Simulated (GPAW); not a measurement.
The system is WCl6.

```
CELL_PARAMETERS angstrom
3.04400 1.75745 5.56000
-3.04400 1.75745 5.56000
0.00000 -3.51491 5.56000
ATOMIC_POSITIONS crystal
W 0.00000 0.00000 0.00000
Cl 0.92000 0.21500 0.62500
Cl 0.08000 0.78500 0.37500
Cl 0.62500 0.92000 0.21500
Cl 0.37500 0.08000 0.78500
Cl 0.21500 0.62500 0.92000
Cl 0.78500 0.37500 0.08000
```

- Program: GPAW 26.7.0
- Task: relaxation of cell and atoms
- Functional: SCAN
- Potentials or basis: GPAW PAW data sets (gpaw-data 1.2.1)
- Cutoff: 600 eV
- Basis: pw
- k mesh: 3 × 3 × 3
- Occupations: fermi-dirac, width 0.05 eV
- Spin: no spin polarisation

At the start: pressure 5.1 GPa; volume 25.50 Å³/atom.

Problem. Where does the relaxation end?

Solution. Over 7 steps the energy falls by 34.0 meV/atom and the volume is 25.87 Å³/atom (+1.5 %); space group R-3 (No. 148, to 0.05 Å).

The path:
```
step  energy change (eV)  largest force (eV/Å)  pressure (GPa)  volume (Å³)
   1              0.0000                1.2968            5.13       178.47
   2             -0.1364                0.7448            2.92       179.36
   3             -0.2147                0.2294            0.28       180.59
   4             -0.2213                0.2079           -0.08       180.81
   5             -0.2308                0.1794           -0.38       181.08
   6             -0.2361                0.1160           -0.26       181.14
   7             -0.2380                0.0393            0.02       181.09
```

Final structure:
```
W Cl
1.0
     3.06521    1.76970    5.56388
    -3.06521    1.76970    5.56388
     0.00000   -3.53940    5.56388
W Cl
1 6
Direct
  0.00000 0.00000 0.00000
  0.91936 0.22628 0.61659
  0.08064 0.77372 0.38341
  0.61659 0.91936 0.22628
  0.38341 0.08064 0.77372
  0.22628 0.61659 0.91936
  0.77372 0.38341 0.08064
```

Caveat: the k mesh is coarse; the real-space grid changes only in steps as the cell moves; the PAW data sets were made with another functional, which shifts forces and pressure a little.

Timing: the SCAN cell relaxation behind this (7 atoms in its input) took 26 min of wall time on one thread of Arm Neoverse V1. The host was shared with other jobs.
